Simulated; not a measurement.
Straining CsHgCl3

All numbers below come from DFT PBE, scalar-relativistic, plane waves, PAW. Run with 420 eV cutoff, 8×8×8 k-mesh, Gaussian smearing of 0.10 eV, no spin polarisation.

Starting point, cell and atoms relaxed:

```xyz
5
Lattice="5.3960 0.0000 0.0000 0.0000 5.3960 0.0000 0.0000 0.0000 5.3960" Properties=species:S:1:pos:R:3 pbc="T T T"
Cs    0.0000    0.0000    0.0000
Hg    2.6980    2.6980    2.6980
Cl    0.0000    2.6980    2.6980
Cl    2.6980    0.0000    2.6980
Cl    2.6980    2.6980    0.0000
```

Deformation: uniaxial strain along c, with the lengths of a and b and the atoms relaxed and the angles held, all within the symmetry that the strain leaves. Energies are extrapolated to zero smearing.

Spin–orbit coupling is left out, which can shift energies with elements as heavy as these.

Question: Give the structure at -4.5 %.

Answer:
```xyz
5
Lattice="5.4802 0.0000 0.0000 0.0000 5.4802 0.0000 0.0000 0.0000 5.1531" Properties=species:S:1:pos:R:3 pbc="T T T"
Cs    0.0000    0.0000    0.0000
Hg    2.7401    2.7401    2.5766
Cl    0.0000    2.7401    2.5766
Cl    2.7401    0.0000    2.5766
Cl    2.7401    2.7401    0.0000
```
Space group P4/mmm (123), 7.5 meV/atom over the relaxed crystal.

Symmetry holds off the tilts and polar distortions that many cubic perovskites undergo.

Cost: 7 runs of about 9 core-minutes in all, on Arm Neoverse V1 (shared hosts).